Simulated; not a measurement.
**TaNi3: the effect of functional**

Crystal: TaNi3.

```
Ta Ni
1.0
     0.00000    2.55115    3.70454
     2.54639    0.00000    3.70454
     2.54639    2.55115    0.00000
Ta Ni
1 3
Cartesian
  0.0000 0.0000 0.0000
  3.8196 3.8267 5.5568
  1.2732 1.2756 1.8523
  2.5464 2.5511 3.7045
```

The cell comes from a database or a generator and needn't be the stable form of this composition.

Alike in all runs:

* Program: an electronic-structure code
* Task: band structure
* Potentials or basis: all-electron LAPW, scalar-relativistic
* Cutoff: 298 eV (chosen from the basis error)
* Basis error allowed: 0.002 eV/atom
* k mesh: 8 × 8 × 8
* Occupations: fermi-dirac, width 0.05 eV
* Spin: collinear spin, ferromagnetic start
* Starting moments: [0.0, 1.0, 1.0, 1.0] μB

**Question.** One run gave: pressure -9.7 GPa. Which functional did it use?
A. LDA
B. r2SCAN
C. PBEsol

**Answer.** A.

```tsv
functional	pressure (GPa)
PBEsol	-2.6
LDA	-9.7
r2SCAN	-0.5
```

Caveats: the starting moments weren't kept.

Wall times with 4 atoms in the input: LDA band structure, 81 s; PBEsol band structure, 83 s; r2SCAN band structure, 2 min. They ran on 4 threads of Arm Neoverse V2. Each time covers all that its run computed. The hosts were shared, and the program was a development build.
